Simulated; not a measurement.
Crystal: YCo5.

```xyz
6
Lattice="4.9420 0.0000 0.0000 -2.4710 4.2799 0.0000 0.0000 0.0000 3.9760" Properties=species:S:1:pos:R:3 pbc="T T T"
Y     0.0000    0.0000    0.0000
Co   -1.2355    2.1399    1.9880
Co    1.2355    2.1399    1.9880
Co    2.4710    0.0000    1.9880
Co    2.4710    1.4266    0.0000
Co    0.0000    2.8533    0.0000
```

Base run:

* Program: an electronic-structure code
* Functional: PBE
* Potentials or basis: built-in PAW
* Cutoff: 420 eV (not typed: the program's choice for these potentials)
* k mesh: 5 × 5 × 6
* Occupations: fermi-dirac, width 0.05 eV
* Spin: collinear spin, ferromagnetic start
* Starting moments: [0.0, 4.0, 4.0, 4.0, 4.0, 4.0] μB
* Fixed moment: 20 μB

Its results: pressure 39.4 GPa; site moments Y +1.17; Co +3.00, +3.06 μB.

Problem. After a change of settings the same cell gave: pressure -8.1 GPa; site moments Y -0.07; Co +0.29, +0.97 μB. Which change was it?
A. fixed moment from 20 μB to 15 μB; moments at the start from [0.0, 4.0, 4.0, 4.0, 4.0, 4.0] to [0.0, 3.0, 3.0, 3.0, 3.0, 3.0]
B. fixed moment from 20 μB to 7.5 μB; moments at the start from [0.0, 4.0, 4.0, 4.0, 4.0, 4.0] to [0.0, 1.5, 1.5, 1.5, 1.5, 1.5]
C. fixed moment from 20 μB to 2.5 μB; moments at the start from [0.0, 4.0, 4.0, 4.0, 4.0, 4.0] to [0.0, 0.5, 0.5, 0.5, 0.5, 0.5]
D. fixed moment from 20 μB to 10 μB; moments at the start from [0.0, 4.0, 4.0, 4.0, 4.0, 4.0] to [0.0, 2.0, 2.0, 2.0, 2.0, 2.0]

Solution. C.

Caveats: the total moment is fixed, so each spin has its own Fermi level; the thresholds are loose for stress; the pressure on the cell as given is tens of GPa (some runs).

Run times: 7 timed runs behind this (PBE single point; inputs of 6 atoms) took 11 to 20 s of wall time each (median 12 s), on 2 threads of Arm Neoverse V1. Launch command: `dft run input.yaml --threads 2 --pin off --max-ram 5632MiB --backend cpu --events-out ev --progress --plain --runs-dir out`. The hosts were shared, so the times are rough. The program was a development build.
